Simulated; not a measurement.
# Calculated ¹⁷O nuclear quadrupole resonance for MgTeH12O9

Cell: a Materials Project structure (computed, not necessarily an observed phase).

Space group R3:H (No. 146); a = 9.0475, c = 9.0344 Å, γ = 120.00°.

| site | Wyckoff | site symmetry | x | y | z |
| --- | --- | --- | --- | --- | --- |
| Mg | 3a | 3. | 0.0000 | 0.0000 | 0.9935 |
| Te | 3a | 3. | 0.0000 | 0.0000 | 0.4617 |
| H3 | 9b | 1 | 0.6432 | 0.7161 | 0.5425 |
| H6 | 9b | 1 | 0.1851 | 0.0220 | 0.7420 |
| H9 | 9b | 1 | 0.3735 | 0.2363 | 0.4991 |
| H12 | 9b | 1 | 0.4767 | 0.4430 | 0.4858 |
| O15 | 9b | 1 | 0.5180 | 0.6581 | 0.5169 |
| O18 | 9b | 1 | 0.4788 | 0.3379 | 0.4583 |
| O21 | 9b | 1 | 0.2052 | 0.0585 | 0.5643 |

One atom of each set is listed; the run and its k-mesh use a cell of 23 atoms with edges of 6.03, 6.03, 6.03 Å.

Level of theory: DFT, PBE, plane waves and PAW, with spin–orbit coupling, 420 eV cutoff, Γ-centred 4×4×4 k-points, Fermi–Dirac smearing 0.02 eV.

¹⁷O: I = 5/2, Q = -25.58 mb (year-2017 value). Static lattice, zero field.

Task: At which frequencies do the ¹⁷O NQR lines lie?

Result: For I = 5/2 and η = 0 the lines are 3|C_Q|/20 and twice that; η pulls their ratio below 2. At large η the states mix, and weaker lines appear at sums of the main ones; lines under 5 % of the strongest are left out.

| site | atoms | V_zz (10²¹ V/m²) | C_Q (MHz) | η | line frequencies (MHz) |
| --- | --- | --- | --- | --- | --- |
| O15 | 3 | -11.04 | 6.83 | 0.77 | 1.55, 1.88, 3.42 |
| O18 | 3 | -13.47 | 8.33 | 0.72 | 1.82, 2.31, 4.13 |
| O21 | 3 | 10.24 | -6.33 | 0.10 | 0.961, 1.90 |

At O18 V_zz stands upright on the plane through its three neighbours (within 1°). At O21 V_zz points along its bond to Te (within 3°).

The run behind this (23 atoms in its input) needed 3.9 min of wall time on one thread of Arm Neoverse V2. Launch command: `dft run input.yaml --threads 1 --pin off --max-ram 2560MiB --backend cpu --events-out ev --progress --plain --runs-dir out`. The host was shared, and the program was a development build.
